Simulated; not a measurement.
**A point defect in AlN: B interstitial**

One table from this session's results is given with a row withheld; the runs are named, their logs left out.

Method: DFT PBE, scalar-relativistic, plane waves, PAW.

1 further run of the same task is left out (set aside as unsound or not needed).

### The starting structure

The structure is hexagonal, space group P6_3mc (No. 186). The conventional cell has a = 3.130 Å, b = 3.130 Å, c = 5.018 Å, α = 90.00°, β = 90.00°, γ = 120.00°. Al (site symmetry 3m) is surrounded by 4 N at 1.90 to 1.91 Å. N (site symmetry 3m) is surrounded by 4 Al at 1.90 to 1.91 Å.

As a file:

```
Al N
1.0
     3.13021    0.00000    0.00000
    -1.56510    2.71084    0.00000
     0.00000    0.00000    5.01804
Al N
2 2
Direct
  0.66667 0.33333 0.49923
  0.33333 0.66667 0.99923
  0.66667 0.33333 0.88077
  0.33333 0.66667 0.38077
```

It goes back to an entry of the Materials Project.

It is the result of an earlier relaxation at this level (volume 10.65 Å³/atom; gap on the mesh: 4.03 eV).

The host's static dielectric tensor, from an earlier linear-response run, has a mean of 8.81.

The perfect supercell (rows 0 -2 1; 2 2 1; -2 0 1 in vectors of this cell) comes from an earlier run at this level (48 atoms, E(σ→0) -22182.0987 eV, gap 5.17 eV on its own mesh).

Set-up of the first run:

Input file input.yaml:

```yaml
crystal:
  lattice:
    - [3.1302084199, -5.4216800216, 5.0180433219]
    - [3.1302084199, 5.4216800216, 5.0180433219]
    - [-6.2604168399, 0.0, 5.0180433219]
  atoms:
    - { symbol: Al, position: [0.6664114086, 0.3330780753, 0.499744742] }
    - { symbol: Al, position: [0.999744742, 0.6664114086, 0.8330780753] }
    - { symbol: Al, position: [0.3330780753, 0.499744742, 0.6664114086] }
    - { symbol: Al, position: [0.8330780753, 0.499744742, 0.1664114086] }
    - { symbol: Al, position: [0.1664114086, 0.3330780753, 0.999744742], spin: 0.1 }
    - { symbol: Al, position: [0.499744742, 0.6664114086, 0.3330780753] }
    - { symbol: Al, position: [0.8330780753, 0.999744742, 0.6664114086] }
    - { symbol: Al, position: [0.1664114086, 0.8330780753, 0.499744742] }
    - { symbol: Al, position: [0.499744742, 0.1664114086, 0.8330780753] }
    - { symbol: Al, position: [0.6664114086, 0.8330780753, 0.999744742] }
    - { symbol: Al, position: [0.999744742, 0.1664114086, 0.3330780753], spin: 0.1 }
    - { symbol: Al, position: [0.3330780753, 0.999744742, 0.1664114086], spin: 0.1 }
    - { symbol: Al, position: [0.6664114086, 0.499744742, 0.8330780753] }
    - { symbol: Al, position: [0.999744742, 0.8330780753, 0.1664114086], spin: 0.1 }
    - { symbol: Al, position: [0.3330780753, 0.6664114086, 0.999744742] }
    - { symbol: Al, position: [0.8330780753, 0.6664114086, 0.499744742] }
    - { symbol: Al, position: [0.1664114086, 0.499744742, 0.3330780753] }
    - { symbol: Al, position: [0.499744742, 0.8330780753, 0.6664114086] }
    - { symbol: Al, position: [0.8330780753, 0.1664114086, 0.999744742], spin: 0.1 }
    - { symbol: Al, position: [0.1664114086, 0.999744742, 0.8330780753], spin: 0.1 }
    - { symbol: Al, position: [0.499744742, 0.3330780753, 0.1664114086] }
    - { symbol: Al, position: [0.6664114086, 0.999744742, 0.3330780753] }
    - { symbol: Al, position: [0.999744742, 0.3330780753, 0.6664114086] }
    - { symbol: Al, position: [0.3330780753, 0.1664114086, 0.499744742] }
    - { symbol: "N", position: [0.7935885914, 0.460255258, 0.6269219247] }
    - { symbol: "N", position: [0.1269219247, 0.7935885914, 0.960255258] }
    - { symbol: "N", position: [0.460255258, 0.6269219247, 0.7935885914] }
    - { symbol: "N", position: [0.960255258, 0.6269219247, 0.2935885914] }
    - { symbol: "N", position: [0.2935885914, 0.460255258, 0.1269219247] }
    - { symbol: "N", position: [0.6269219247, 0.7935885914, 0.460255258] }
    - { symbol: "N", position: [0.960255258, 0.1269219247, 0.7935885914] }
    - { symbol: "N", position: [0.2935885914, 0.960255258, 0.6269219247] }
    - { symbol: "N", position: [0.6269219247, 0.2935885914, 0.960255258] }
    - { symbol: "N", position: [0.7935885914, 0.960255258, 0.1269219247] }
    - { symbol: "N", position: [0.1269219247, 0.2935885914, 0.460255258] }
    - { symbol: "N", position: [0.460255258, 0.1269219247, 0.2935885914] }
    - { symbol: "N", position: [0.460255258, 0.2935885914, 0.6269219247] }
    - { symbol: "N", position: [0.7935885914, 0.6269219247, 0.960255258] }
    - { symbol: "N", position: [0.1269219247, 0.460255258, 0.7935885914] }
    - { symbol: "N", position: [0.6269219247, 0.460255258, 0.2935885914] }
    - { symbol: "N", position: [0.960255258, 0.2935885914, 0.1269219247], spin: 0.1 }
    - { symbol: "N", position: [0.2935885914, 0.6269219247, 0.460255258] }
    - { symbol: "N", position: [0.6269219247, 0.960255258, 0.7935885914] }
    - { symbol: "N", position: [0.960255258, 0.7935885914, 0.6269219247] }
    - { symbol: "N", position: [0.2935885914, 0.1269219247, 0.960255258], spin: 0.1 }
    - { symbol: "N", position: [0.460255258, 0.7935885914, 0.1269219247] }
    - { symbol: "N", position: [0.7935885914, 0.1269219247, 0.460255258] }
    - { symbol: "N", position: [0.1269219247, 0.960255258, 0.2935885914], spin: 0.1 }
    - { symbol: B, position: [0.0694444444, 0.0694444444, 0.0694444444], spin: 0.1 }
  host:
    lattice:
      - [3.1302084199, 0.0, 0.0]
      - [-1.56510421, 2.7108400108, 0.0]
      - [0.0, 0.0, 5.0180433219]
    atoms:
      - { symbol: Al, position: [0.6666666667, 0.3333333333, 0.4992342259] }
      - { symbol: Al, position: [0.3333333333, 0.6666666667, 0.9992342259] }
      - { symbol: "N", position: [0.6666666667, 0.3333333333, 0.8807657741] }
      - { symbol: "N", position: [0.3333333333, 0.6666666667, 0.3807657741] }
basis:
  ecutwfc: 420
  xc_grid: 2
kpoints:
  mp_grid: { grid: [2, 2, 2], shift: [0.5, 0.5, 0.5] }
hamiltonian:
  xc: pbe
scf:
  occupations: { method: gaussian, width: 0.01 }
output:
  forces: true
  stress: false
  eigenvalues: true
  populations: true
  charged_corrections:
    defect_position: [0.06944444, 0.06944444, 0.06944444]
    epsilon: [[8.2944, 0.0, 0.0], [0.0, 8.2944, 0.0], [0.0, 0.0, 9.8365]]
  write_density: true
  write_potential: true
  elf: true
  volumetric_format: npy
magnetization:
  spin_polarized: true
relax:
  adjacent_minimum: "off"
  f_tol: 0.025
  max_steps: 45
```

Run with:

```console
$ dft run input.yaml --threads 4 --pin off --max-ram 6144MiB --backend cpu --events-out ev --progress --plain --runs-dir out
```

Steps of the session up to this table: Relaxing the defect, charge 0; Relaxing the defect, charge +1; Relaxing the defect, charge +2; Charge state +3.

One table of the session follows, with a row left open; its other results are not shown here.

It belongs to the step «Putting the energies together». 

| charge | E(defect cell) - E(host) (eV) | image and alignment correction (eV) | over the neutral state, Fermi level at the valence top (eV) | formation energy (eV) | largest move (Å) |
| --- | --- | --- | --- | --- | --- |
| +3 | -179.599 | 2.812 | -7.558 | -0.04 | 0.70 |
| +2 | -169.804 | 1.346 | -6.173 | 1.34 | 0.49 |
| +1 | ? | ? | ? | ? | ? |
| 0 | -148.399 | 0.000 | 0.000 | 7.52 | 0.44 |

Q: Estimate the row for charge = +1 from the others.

Worked estimate for «E(defect cell) - E(host) (eV)». A straight line through the neighbours (2, -169.804) and (0, -148.399) gives -169.804 + (-148.399 + 169.804) × (1 − 2) / (0 − 2) = -159.101; a parabola fitted to 3 rows on both sides gives -159.404.

As computed: E(defect cell) - E(host) (eV): -160.103; image and alignment correction (eV): 0.452; over the neutral state, Fermi level at the valence top (eV): -4.309; formation energy (eV): 3.21; largest move (Å): 0.37. In «E(defect cell) - E(host) (eV)» the line misses by +1.002 and the parabola by +0.699.

Atoms are taken from and returned to the elements' standard states: B -155.914 eV an atom at this level. Charged cells are corrected for image charges with the static dielectric tensor and aligned with the host's potential at far atoms (dft place-levels); the valence top of the host lies at 6.943 eV on the runs' scale, and no band-filling term is added.

Time and hardware: 8 of the runs behind this took 2.1 s to 2.2 min of wall time each (median 46 s), on 4 threads of Arm Neoverse V1 or Arm Neoverse V2. For example: PBE single point (48 atoms), 3.9 s; PBE cell relaxation (4 atoms), 4.9 s; PBE phonon run, 35 s; PBE relaxation (4 runs, 49 atoms), 56 s to 2.2 min each. The times give a sense of scale, and aren't a controlled comparison. The machines were shared, and the program was a development build.
